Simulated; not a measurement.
# ZrC (Fm-3m): notebook, part 2 of 2

Earlier steps stand in the parts before.

### 5 Projected density of states, LDA+U

Contents of input.yaml:

```yaml
crystal:
  lattice:
    - [0.0, 2.365, 2.365]
    - [2.365, 0.0, 2.365]
    - [2.365, 2.365, 0.0]
  atoms:
    - { symbol: Zr, position: [0.5, 0.5, 0.5] }
    - { symbol: C, position: [0.0, 0.0, 0.0] }
hamiltonian:
  xc: lda
  pseudopotentials: { kind: paw }
  hubbard: { sites: [{ species: Zr, l: d, u_eff: 3.0 }] }
kpoints:
  mp_grid: { grid: [10, 10, 10] }
scf:
  occupations: { method: fermi_dirac, width: 0.05 }
  n_extra_bands: 6
output:
  forces: true
  stress: true
  eigenvalues: true
  dos: { projected: true, de: 0.05, nscf_kmesh: { grid: [15, 15, 15] } }
```

Potentials or basis: built-in PAW.

Command:

```bash
$ dft run input.yaml --threads 2 --pin off --max-ram 5632MiB --backend cpu --events-out ev --progress --plain --runs-dir out
```

What it wrote:

```text
Warning: RAYON_NUM_THREADS=2 ignored (pool sized by the plan → 2); use --threads N
Zr: projections on atomic orbitals take those of the free atom [Ar 3d10] 4s2 4p6 4d2 5s2, of charge +0.00 (hamiltonian.pseudopotentials.projection_atoms); the dataset's partial waves leave at most 4.4e-6 of an orbital's norm unspanned inside its sphere
C: projections on atomic orbitals take those of the free atom [He] 2s2 2p2, of charge +0.00 (hamiltonian.pseudopotentials.projection_atoms); the dataset's partial waves leave at most 3.7e-9 of an orbital's norm unspanned inside its sphere
scf.n_extra_bands = 6 over 8 filled bands (N_el = 16.0): the run solves 14 bands
Engine: dft, aarch64-unknown-linux-gnu
Pseudopotentials: kind: paw
Pseudopotential: Zr, paw, valence charge 12, recommended cutoff 420 eV (normal), Zr.paw
Pseudopotential: C, paw, valence charge 4, recommended cutoff 420 eV (normal), C.paw
Functional definition: SPW92
  exchange = slater_x
  correlation = pw_c
Crystal: 2 atoms, lattice volume = 26.456 Å³
Basis set: ecut = 420 eV, 531 PW (Γ)
Bands: 14, of which v1, the nominal top of the filled ones, is band 8 counted from 1 (7 counted from 0)
Symmetry: 48 space group operations
[... 43 lines left out ...]
  E_aug_tail   = 0.000039  (compensation charges beyond the density's cutoff)
  E_ewald      = -1275.863827
  E_core_change = 0.433233  (= ΣΔE_core)
  E_smearing   = -0.001581  (= −TS)
  E_closure    = -0.000000  (closes the sum)
  Σ components = -4319.294296   (vs F -4319.294296, Δ=0.00e0)
--- Forces (eV/Å), atoms counted from 1 ---
  atom   1  Zr     0.00000000     0.00000000     0.00000000
  atom   2  C     -0.00000000    -0.00000000     0.00000000
  max |Σ_I F_I| component: 3.28e-29 eV/Å
--- Stress (GPa, compression-positive) ---
       -8.372951      -0.000000      -0.000000
        0.000000      -8.372951       0.000000
       -0.000000       0.000000      -8.372951
  P = ⅓ Tr σ = -8.3730 GPa (-83.730 kbar)
--- Band table (eV; the first three rows and the last of 47) ---
  k-point 0: bands = ["-34.0190", "-11.7694", "-11.7694", "-11.7694", "3.3489", "15.5022", "15.5022", "15.5022", "16.0171", "16.0171", "16.0171", "17.3377", "17.3377", "21.5729"]
  k-point 1: bands = ["-34.0100", "-11.8491", "-11.7766", "-11.7766", "3.5724", "14.3527", "14.5619", "14.5619", "16.3364", "16.3364", "16.6651", "18.4123", "18.4123", "22.0459"]
  k-point 2: bands = ["-33.9846", "-12.0527", "-11.7953", "-11.7953", "4.1932", "12.7792", "13.4009", "13.4009", "16.9688", "16.9688", "17.1909", "20.2362", "20.2362", "23.0090"]
  k-point 46: bands = ["-33.8942", "-12.3020", "-12.1741", "-12.0457", "5.3801", "12.1638", "12.3111", "12.4316", "17.1092", "18.8274", "20.4199", "20.9233", "21.6808", "26.9155"]
Occupation matrices written to <dir>
```

dos.tsv:

```text
# E-E_F[eV]	g_bin_mean(E)[states/eV]	N(E)
# format = dft-dos/2
# fermi_ev = 14.662147
# fermi_mp_grid = 15 15 15
# fermi_mp_shift = 0 0 0
# nscf_kmesh_grid = 15 15 15
# nscf_kmesh_shift = 0 0 0
# tetrahedron_fermi_ev = 14.692748
# g_bin_mean(E): the states in a bin one row spacing wide, centred on E, divided by that spacing. States that the method places at a single energy (under output.dos.method: tetrahedron, those of a tetrahedron whose four corners have one energy) are counted whole in the row whose bin holds that energy (on the edge of two bins, in the lower row). The sum of g_bin_mean over a run of rows, times the row spacing, is the number of states from half a spacing under the first of them to half a spacing over the last (a plain sum, not the trapezoid rule).
-49.181176	0.000000e0	0.000000e0
-49.131176	0.000000e0	0.000000e0
-49.081176	0.000000e0	0.000000e0
-49.031176	0.000000e0	0.000000e0
-48.981176	0.000000e0	0.000000e0
-48.931176	0.000000e0	0.000000e0
[... 1239 lines left out ...]
13.068824	0.000000e0	2.800000e1
13.118824	0.000000e0	2.800000e1
```

pdos.tsv:

```text
# format = dft-pdos/7
# projection_atom_Zr: [Ar 3d10] 4s2 4p6 4d2 5s2
# projection_atom_C: [He] 2s2 2p2
[... 4711 lines left out ...]
-2.631176	8.944717e-1	3.162825e-1	8.730226e-2	8.730226e-2	3.162825e-1	8.730226e-2
-2.581176	1.097295e0	3.904013e-1	1.054974e-1	1.054974e-1	3.904013e-1	1.054974e-1
-2.531176	1.293420e0	4.600720e-1	1.244252e-1	1.244252e-1	4
```

Wall time 1.9 s (2 threads of Arm Neoverse V2, shared host); peak memory 0.28 GiB.

What came out:

```
Free energy                          : -4319.2943 eV
Pressure                             : -8.4 GPa
Band gap on the k mesh               : none (metal or under the smearing width)
Density of states at the Fermi level : 0.24 states/eV per cell
```

States per cell in windows of 0.5 eV (zero at the Fermi level; states under -8 eV left out):
```tsv
from (eV)	total	Zr 4d	C 2p	C 2s	Zr 5s	Zr 4p	Zr 4s
-8.0	0.00	0.00	0.00	0.00	0.00	0.00	0.00
-7.5	0.00	0.00	0.00	0.00	0.00	0.00	0.00
-7.0	0.00	0.00	0.00	0.00	0.00	0.00	0.00
-6.5	0.00	0.00	0.00	0.00	0.00	0.00	0.00
-6.0	0.00	0.00	0.00	0.00	0.00	0.00	0.00
-5.5	0.02	0.01	0.01	0.00	0.00	0.00	0.00
-5.0	0.15	0.06	0.07	0.00	0.02	0.00	0.01
-4.5	0.40	0.14	0.20	0.01	0.04	0.00	0.01
-4.0	0.57	0.18	0.30	0.01	0.05	0.01	0.01
-3.5	0.42	0.12	0.24	0.01	0.03	0.01	0.00
-3.0	0.98	0.38	0.55	0.01	0.01	0.02	0.00
-2.5	1.78	0.70	1.00	0.02	0.00	0.04	0.00
-2.0	0.81	0.37	0.41	0.01	0.00	0.01	0.00
-1.5	0.46	0.19	0.25	0.00	0.00	0.01	0.00
-1.0	0.28	0.09	0.18	0.00	0.00	0.00	0.00
-0.5	0.12	0.04	0.08	0.00	0.00	0.00	0.00
0.0	0.14	0.06	0.08	0.00	0.00	0.00	0.00
0.5	0.18	0.11	0.07	0.00	0.00	0.00	0.00
1.0	0.26	0.18	0.07	0.00	0.00	0.00	0.00
1.5	0.33	0.24	0.07	0.00	0.00	0.00	0.00
2.0	0.38	0.29	0.08	0.01	0.00	0.00	0.00
2.5	0.49	0.37	0.09	0.01	0.01	0.00	0.00
3.0	0.53	0.42	0.07	0.01	0.01	0.00	0.00
3.5	0.66	0.53	0.09	0.01	0.01	0.00	0.00
4.0	0.93	0.78	0.10	0.01	0.01	0.00	0.00
4.5	1.13	0.92	0.15	0.02	0.02	0.00	0.00
5.0	1.08	0.85	0.18	0.02	0.02	0.00	0.00
5.5	0.83	0.66	0.11	0.03	0.01	0.00	0.00
6.0	0.40	0.23	0.09	0.04	0.02	0.00	0.00
6.5	0.50	0.25	0.09	0.07	0.03	0.00	0.00
7.0	0.73	0.31	0.13	0.12	0.05	0.00	0.00
7.5	0.69	0.30	0.12	0.14	0.05	0.00	0.00
```

Eigenvalues of the final occupation matrices:
```tsv
site	spin	trace	eigenvalues
site 1	1	1.36	0.22 0.22 0.22 0.35 0.35
```

Caveat: U without spin polarisation on a metal has little footing; the PAW data sets come from PBE, with cores solved anew for the run's functional, which leaves a small shift of forces and pressure; the U is typed as a test and isn't derived for this compound; the density of states is complete only up to the lowest level of the last band computed.

### 6 Projected density of states, LDA+U

Edit input.yaml of step 5 so:

```diff
@@ -11,3 +11,3 @@
   pseudopotentials: { kind: paw }
-  hubbard: { sites: [{ species: Zr, l: d, u_eff: 3.0 }] }
+  hubbard: { sites: [{ species: Zr, l: d, u_eff: 4.0 }] }
 kpoints:
@@ -22 +22,5 @@
   dos: { projected: true, de: 0.05, nscf_kmesh: { grid: [15, 15, 15] } }
+  write_density: true
+  write_potential: true
+  elf: true
+  volumetric_format: npy
```

Potentials or basis: built-in PAW.

Command:

```bash
$ dft run input.yaml --threads 2 --pin off --max-ram 5632MiB --backend cpu --events-out ev --progress --plain --runs-dir out
```

Wall time 1.9 s (2 threads of Arm Neoverse V2, shared host); peak memory 0.3 GiB.

Results (log left out):

* Free energy: -4318.3337 eV
* Pressure: -6.8 GPa
* Band gap on the k mesh: none (metal or under the smearing width)
* Density of states at the Fermi level: 0.22 states/eV per cell

Levels at points of the mesh, in eV from the Fermi level:
```
             k point  band 6  band 7  band 8  band 9  band 10  band 11
  (0.00, 0.00, 0.00)    0.78    0.78    0.78    1.47     1.47     1.47
 (0.00, 0.00, -0.50)   -5.25   -2.92   -2.92    4.68     4.68     5.28
(0.00, -0.50, -0.50)   -2.43   -1.27   -0.17   -0.17     4.20     5.84
```

States per cell in windows of 1 eV (zero at the Fermi level; states under -8 eV left out):
| from (eV) | total | Zr 4d | C 2p | C 2s | Zr 5s | Zr 4p | Zr 4s |
| --- | --- | --- | --- | --- | --- | --- | --- |
| -8.0 | 0.00 | 0.00 | 0.00 | 0.00 | 0.00 | 0.00 | 0.00 |
| -7.0 | 0.00 | 0.00 | 0.00 | 0.00 | 0.00 | 0.00 | 0.00 |
| -6.0 | 0.03 | 0.01 | 0.01 | 0.00 | 0.00 | 0.00 | 0.00 |
| -5.0 | 0.59 | 0.20 | 0.29 | 0.01 | 0.06 | 0.01 | 0.01 |
| -4.0 | 0.99 | 0.29 | 0.55 | 0.02 | 0.09 | 0.02 | 0.01 |
| -3.0 | 2.76 | 1.06 | 1.56 | 0.03 | 0.01 | 0.06 | 0.00 |
| -2.0 | 1.25 | 0.53 | 0.67 | 0.01 | 0.00 | 0.02 | 0.00 |
| -1.0 | 0.39 | 0.12 | 0.26 | 0.00 | 0.00 | 0.01 | 0.00 |
| 0.0 | 0.29 | 0.16 | 0.13 | 0.00 | 0.00 | 0.00 | 0.00 |
| 1.0 | 0.57 | 0.41 | 0.13 | 0.01 | 0.00 | 0.00 | 0.00 |
| 2.0 | 0.85 | 0.65 | 0.15 | 0.01 | 0.01 | 0.00 | 0.00 |
| 3.0 | 1.19 | 0.96 | 0.16 | 0.02 | 0.02 | 0.00 | 0.00 |
| 4.0 | 2.04 | 1.69 | 0.24 | 0.03 | 0.03 | 0.00 | 0.00 |
| 5.0 | 2.05 | 1.62 | 0.30 | 0.05 | 0.04 | 0.00 | 0.00 |
| 6.0 | 0.95 | 0.49 | 0.19 | 0.12 | 0.05 | 0.00 | 0.00 |
| 7.0 | 1.42 | 0.60 | 0.25 | 0.25 | 0.10 | 0.00 | 0.00 |

Eigenvalues of the final occupation matrices:
```tsv
site	spin	trace	eigenvalues
site 1	1	1.33	0.21 0.21 0.21 0.35 0.35
```

Caveat: U without spin polarisation on a metal has little footing; the PAW data sets come from PBE, with cores solved anew for the run's functional, which leaves a small shift of forces and pressure; the U is typed as a test and isn't derived for this compound; the density of states is complete only up to the lowest level of the last band computed.

### 7 Summary

| level | U | hubbard projectors | double counting | gap on the mesh (eV) | pressure (GPa) |
| --- | --- | --- | --- | --- | --- |
| LDA | - | - | - | none | -12.5 |
| LDA+U | Zr d U = 1 eV | ortho-atomic (the default) | fll (the default) | none | -11.2 |
| LDA+U | Zr d U = 2 eV | ortho-atomic (the default) | fll (the default) | none | -9.8 |
| LDA+U | Zr d U = 3 eV | ortho-atomic (the default) | fll (the default) | none | -8.4 |
| LDA+U | Zr d U = 4 eV | ortho-atomic (the default) | fll (the default) | none | -6.8 |

Alike in all rows: task projected density of states; potentials or basis built-in PAW; no spin polarisation; cell as given; k mesh 10 × 10 × 10; cutoff (eV) 420; smearing fermi-dirac 0.05 eV.

Every run on the cell as given and a fine mesh finds a metal. The pressure there spans -12.5 GPa (LDA) to -6.8 GPa (LDA+U); a positive pressure means that this level wants a larger cell, a negative one a smaller.

Caveats: the PAW data sets come from PBE, with cores solved anew for the run's functional, which leaves a small shift of forces and pressure; the density of states is complete only up to the lowest level of the last band computed; U without spin polarisation on a metal has little footing (some runs); the U is typed as a test and isn't derived for this compound (some runs).

Total energies depend on the potentials used, so only differences within one code and one set of settings carry meaning.
